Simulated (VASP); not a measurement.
# Phonon dispersion from a supercell: forces noisier than the displacement

Each of these inputs has this fault, where another one for the same material works. The last column compares the two results.

| Material | Functional | What happens |
|---|---|---|
| MgO, Fm-3m (no. 225) | PBEsol | vibrational free energy at 300 K 0.0672 in place of 0.0572 eV/atom; frequencies at the zone-boundary points of the path off by up to 18 % of the largest value |
| CdTe, F-43m (no. 216) | PBE | vibrational free energy at 300 K -0.0135 in place of -0.0753 eV/atom; frequencies at the zone-boundary points of the path off by up to 82 % of the largest value |
| BaO, Fm-3m (no. 225) | PBE | vibrational free energy at 300 K 0.0355 in place of -0.0326 eV/atom; frequencies at the zone-boundary points of the path off by up to 98 % of the largest value |

The input for MgO that works:

INCAR.step1:
```
PREC = Accurate
ENCUT = 520
EDIFF = 1E-8
ISMEAR = 0
SIGMA = 0.02
LREAL = F
LASPH = T
ALGO = Normal
NELM = 120
LWAVE = F
LCHARG = F
GGA = PS
LEPSILON = T
KPAR = 8
```

INCAR.step2:
```
PREC = Accurate
ENCUT = 520
EDIFF = 1E-7
ISMEAR = 0
SIGMA = 0.02
LREAL = F
LASPH = T
ALGO = Normal
NELM = 120
LWAVE = F
LCHARG = F
GGA = PS
LPHON_DISPERSION = T
PHON_NWRITE = -2
KPAR = 2
IBRION = 6
NFREE = 2
POTIM = 0.015
NSW = 1
ISIF = 2
LPHON_POLAR = T
PHON_DIELECTRIC = 3.1627 0.0000 0.0000 0.0000 3.1627 0.0000 0.0000 0.0000 3.1627
PHON_BORN_CHARGES = 1.9647 0.0000 0.0000 0.0000 1.9647 0.0000 0.0000 0.0000 1.9647 -1.9647 0.0000 0.0000 0.0000 -1.9647 0.0000 0.0000 0.0000 -1.9647
```

INCAR.step3, as INCAR.step2 but for:
```
+ CHECKPOINT_FD = CONTINUE
+ PHON_DOS = 2
```

KPOINTS.step1:
```
k-points
0
Gamma
  13 13 13
```

KPOINTS.step2:
```
Automatic mesh
0
Gamma
  4 4 4
  0 0 0
```

QPOINTS.step2:
```
path GXWKGLUWLK,UX
8
line-mode
reciprocal
 0.0000000000  0.0000000000  0.0000000000  G
 0.5000000000  0.0000000000  0.5000000000  X

 0.5000000000  0.0000000000  0.5000000000  X
 0.5000000000  0.2500000000  0.7500000000  W

 0.5000000000  0.2500000000  0.7500000000  W
 0.3750000000  0.3750000000  0.7500000000  K

 0.3750000000  0.3750000000  0.7500000000  K
[... 10 lines left out ...]

 0.5000000000  0.2500000000  0.7500000000  W
 0.5000000000  0.5000000000  0.5000000000  L

 0.5000000000  0.5000000000  0.5000000000  L
 0.3750000000  0.3750000000  0.7500000000  K

 0.6250000000  0.2500000000  0.6250000000  U
 0.5000000000  0.0000000000  0.5000000000  X
```

QPOINTS.step3:
```
q mesh
0
Gamma
  15 15 15
  0 0 0
```

POSCAR.step1:
```
MgO
1.0
    0.0000000000      2.1038919994      2.1038919994
    2.1038919994      0.0000000000      2.1038919994
    2.1038919994      2.1038919994      0.0000000000
Mg O
1 1
Direct
    0.0000000000      0.0000000000      0.0000000000
    0.5000000000      0.5000000000      0.5000000000
```

POSCAR.step2:
```
MgO
 1.0000000000000000
     0.0000000000000000    4.2077839988734604    4.2077839988734604
     4.2077839988734604    0.0000000000000000    4.2077839988734604
     4.2077839988734604    4.2077839988734604    0.0000000000000000
 Mg  O
   8   8
Direct
  0.0000000000000000  0.0000000000000000 -0.0000000000000000
  0.0000000000000000  0.0000000000000000  0.4999999999999999
  0.0000000000000000  0.4999999999999999 -0.0000000000000000
 -0.0000000000000002  0.4999999999999998  0.5000000000000002
  0.4999999999999999  0.0000000000000000 -0.0000000000000000
  0.4999999999999998 -0.0000000000000002  0.5000000000000002
  0.4999999999999999  0.4999999999999999 -0.0000000000000000
  0.4999999999999999  0.4999999999999999  0.4999999999999999
  0.2500000000000000  0.2500000000000000  0.2500000000000000
  0.2499999999999998  0.2499999999999998  0.7500000000000002
  0.2499999999999999  0.7500000000000002  0.2500000000000001
  0.2499999999999995  0.7499999999999997  0.7500000000000004
  0.7500000000000002  0.2499999999999999  0.2500000000000001
  0.7499999999999997  0.2499999999999995  0.7500000000000004
  0.7500000000000002  0.7500000000000002  0.2499999999999999
  0.7500000000000000  0.7500000000000000  0.7500000000000001
```

Commands (each step's output is kept before the next begins):
```
cat potpaw_PBE.64/Mg/POTCAR potpaw_PBE.64/O/POTCAR > POTCAR
cp INCAR.step1 INCAR
cp KPOINTS.step1 KPOINTS
cp POSCAR.step1 POSCAR
mpirun -np 8 vasp_std > vasp.out
rm WAVECAR CHG
cp INCAR.step2 INCAR
cp KPOINTS.step2 KPOINTS
cp POSCAR.step2 POSCAR
cp QPOINTS.step2 QPOINTS
mpirun -np 8 vasp_std > vasp.out
cp INCAR.step3 INCAR
cp QPOINTS.step3 QPOINTS
mpirun -np 8 vasp_std > vasp.out
```

Changes against the working input:
```
(steps 2 and 3)
- EDIFF = 1e-07
- POTIM = 0.015
+ EDIFF = 0.01
+ POTIM = 0.002
```

The working inputs serve as the yardstick here. Their own meshes and cutoffs needn't be converged.

Run times: 9 timed runs behind this took 36 s to 3.2 h of wall time each (median 3.8 min), on 8 MPI ranks of various AMD EPYC and Intel Xeon processors. Among them: PBEsol relaxation, 49 min; PBE relaxation (2 runs), 2.7 to 3.2 h each. Each time covers all that its run computed. The hosts were shared with other jobs.
